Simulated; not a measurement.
**LuAu in the CsCl-type structure**

**What was measured.** A cell as deposited of cubic LuAu (space group Pm-3m), temperature not stated, from the Crystallography Open Database (1971, doi:10.1016/0022-5088(71)90125-1), has a = 3.495 Å and 21.36 Å³/atom.

The computed numbers are results of PBE, scalar-relativistic (no spin polarisation) in a plane-wave PAW code at 420 eV, Γ-centred 10×10×10 mesh, 0.05 eV Gaussian smearing. The datasets are the program's generated set soft_2.

```
CELL_PARAMETERS angstrom
3.53519 0.00000 0.00000
0.00000 3.53519 0.00000
0.00000 0.00000 3.53519
ATOMIC_POSITIONS crystal
Lu 0.00000 0.00000 0.00000
Au 0.50000 0.50000 0.50000
```

The start was a prototype's sites filled with these elements; the Crystallography Open Database holds the compound in this structure.

The geometry was relaxed with PBE and stays fixed; the gap of the first row includes a band path, the others are on their meshes. A negative pressure means that the level wants a smaller cell.

```json
{"level": "PBE", "k-mesh": "10×10×10", "gap (eV)": "metal", "P (GPa)": "0.0", "f electrons (Löwdin)": "13.99", "rough cost (core-min)": "–"}
{"level": "PBE with spin–orbit coupling", "k-mesh": "10×10×10", "gap (eV)": "metal", "P (GPa)": "-0.8", "f electrons (Löwdin)": "13.99", "rough cost (core-min)": "0.8"}
```

(1) One more run on this cell gave a gap of zero (metallic), a pressure of -8.1 GPa. Which level was it?
A. r²SCAN (10×10×10, 500 eV)
B. PBEsol (10×10×10)
C. HSE06 (6×6×6)
D. LDA (10×10×10)

(2) One more run on this cell gave a gap of zero (metallic), a pressure of -4.7 GPa. Which level was it?
A. r²SCAN (10×10×10, 500 eV)
B. HSE06 (6×6×6)
C. LDA (10×10×10)
D. PBEsol (10×10×10)

Answers:

(1) D.

(2) D.

The levels offered and not asked for:
```
 level            k-mesh  gap (eV)  P (GPa)  f electrons (Löwdin)  rough cost (core-min)
r²SCAN  10×10×10, 500 eV     metal     -2.5                 13.99                   0.24
 HSE06             6×6×6     metal     -0.2                 14.00                    1.3
```

**Why the levels differ.**

To first order a pressure P at this geometry moves the equilibrium volume by ΔV/V ≈ P/B0, with B0 = 94 GPa from PBE's equation of state: PBE with spin–orbit coupling −0.82/94.0 = −0.9 %, about 21.9 Å³/atom; r²SCAN −2.53/94.0 = −2.7 %, about 21.5 Å³/atom; PBEsol −4.69/94.0 = −5.0 %, about 21.0 Å³/atom; LDA −8.09/94.0 = −8.6 %, about 20.2 Å³/atom (from 22.09). These are estimates, not relaxations, and those over 6 % overshoot where the cell shrinks, since it stiffens.

The database's cell has 21.36 Å³/atom; among these estimates r²SCAN comes closest. Those rows lack spin–orbit coupling, which by its own row shifts the volume by −0.9 %, enough to change the order.

The pressures rise from LDA over PBEsol to PBE. The gradient terms favour an uneven density and so weaken the binding; PBEsol's are smaller than PBE's, and LDA has none.

**Comparison.** The computed cell (3.535 Å, 22.09 Å³/atom) differs from the database's by +3.4 % in volume, about +1.1 % in length. PBE usually overestimates volumes by a few per cent. Spin–orbit coupling, left out, also moves the volume of such heavy elements' compounds.

The hybrid's mesh is coarser. The hybrid's pressure is less tightly converged. Pressures are a third of the stress tensor's trace; costs are rough, on shared cores (Arm Neoverse V1).

Every level tried beyond PBE favours a smaller cell, and all leave LuAu metallic. The f count stays at 13.99 to 14.00 throughout, as expected for trivalent Lu with a filled, essentially core-like 4f shell. The spread in pressure therefore probably reflects how each functional treats the Lu 5d/6s and Au 5d/6s electrons, not a change in Lu valence. Au is much the more electronegative partner, so the bonding should combine charge transfer towards Au with metallic d-s hybridisation.

The small contraction with spin-orbit coupling probably comes from a modest change in the hybridisation of the Au valence states. If this shift carries over to the other functionals, it would bring the r²SCAN estimate closer to the measured volume and take PBEsol further below it, so r²SCAN would remain the closest. The hybrid's pressure, near that of PBE, suggests that exact exchange matters little for the volume here. Nothing here tests whether the CsCl-type structure is stable against other structures or against decomposition into neighbouring Lu-Au phases.
